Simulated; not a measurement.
## SnPt under changes of volume

One of the cells (19.814 Å³/atom); the others are scaled copies at fixed shape and fractional positions:

```
Pt Sn
1.0
     4.10140    0.00000    0.00000
    -2.05070    3.55192    0.00000
     0.00000    0.00000    5.44050
Pt Sn
2 2
Direct
  0.00000 0.00000 0.50000
  0.00000 0.00000 0.00000
  0.66667 0.33333 0.75000
  0.33333 0.66667 0.25000
```

- Program: an electronic-structure code
- Functional: LDA
- Potentials or basis: built-in PAW
- Cutoff: 420 eV (not typed: the program's choice for these potentials)
- k mesh: 8 × 8 × 5
- Occupations: fermi-dirac, width 0.05 eV
- Spin: no spin polarisation

| volume (Å³/atom) | energy over the lowest point (meV/atom) | pressure (GPa) |
| --- | --- | --- |
| 18.625 | 25.43 | 9.2 |
| 19.022 | 7.93 | 5.1 |
| 19.418 | 0.00 | 1.4 |
| 19.814 | ? | ? |
| 20.210 | 8.47 | -4.6 |
| 20.607 | 22.97 | -7.0 |
| 21.003 | 43.23 | -9.2 |

Task: What does the run at 19.814 Å³/atom give?

Result: Energy over the lowest point 0.51 meV/atom; pressure -1.8 GPa.

Worked out: A Birch-Murnaghan fit of order 3 (a polynomial in V^(-2/3)) to the other rows has its minimum at 19.59 Å³/atom with B0 = V·E''(V) = 159 GPa and B' = 5.2 at fixed shape and positions, which overstates the stiffness. It gives 0.52 meV/atom at 19.814 Å³/atom, against the run's 0.51, and -dE/dV = -1.8 GPa, against -1.8.

Energies are extrapolated to zero smearing.

Caveats: the PAW data sets come from PBE, with cores solved anew for the run's functional, which leaves a small shift of forces and pressure.

Time and hardware: 7 timed runs behind this (LDA single point; inputs of 4 atoms) took 3.2 to 4.4 s of wall time each (median 3.6 s), on one thread of Intel Xeon at 2.3 GHz. Launch command: `dft run input.yaml --threads 1 --pin off --max-ram 3584MiB --backend cpu --events-out ev --progress --plain --runs-dir out`. The hosts were shared, so the times are rough. The program was a development build.
